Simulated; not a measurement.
Input and command of a plane-wave DFT calculation:

```yaml
crystal:
  lattice:
    - [3.193, -5.215, 0.0]
    - [3.193, 5.215, 0.0]
    - [0.0, 0.0, 3.798]
  atoms:
    - { symbol: W, position: [0.0, 0.0, 0.0] }
    - { symbol: W, position: [0.676, 0.324, 0.0] }
    - { symbol: W, position: [0.324, 0.676, 0.0] }
    - { symbol: O, position: [0.5, 0.5, 0.0] }
    - { symbol: O, position: [0.0, 0.0, 0.5] }
    - { symbol: O, position: [0.698, 0.302, 0.5] }
    - { symbol: O, position: [0.302, 0.698, 0.5] }
    - { symbol: O, position: [0.005, 0.309, 0.15] }
    - { symbol: O, position: [0.995, 0.691, 0.15] }
    - { symbol: O, position: [0.309, 0.005, 0.85] }
    - { symbol: O, position: [0.691, 0.995, 0.85] }
basis:
  ecutwfc: 420
kpoints:
  mp_grid: { grid: [4, 4, 6] }
hamiltonian:
  xc: pbesol
scf:
  occupations: { method: gaussian, width: 0.1 }
output:
  forces: true
  stress: true
  eigenvalues: true
```

```bash
dft run input.yaml --threads 4 --pin off --max-ram 9216MiB --backend cpu --events-out ev --progress --plain --runs-dir out
```

Processor: Arm Neoverse V2, 4 threads, on a host shared with other jobs.

**Question.** Estimate time, memory and problem size.

**Answer.** About 5.7 s on 4 threads of Arm Neoverse V2, on a shared host, peak memory 0.49 GiB. It solves 56 bands at 28 k points (the mesh reduced by symmetry) with about 2487 plane waves, in 9 SCF iterations.
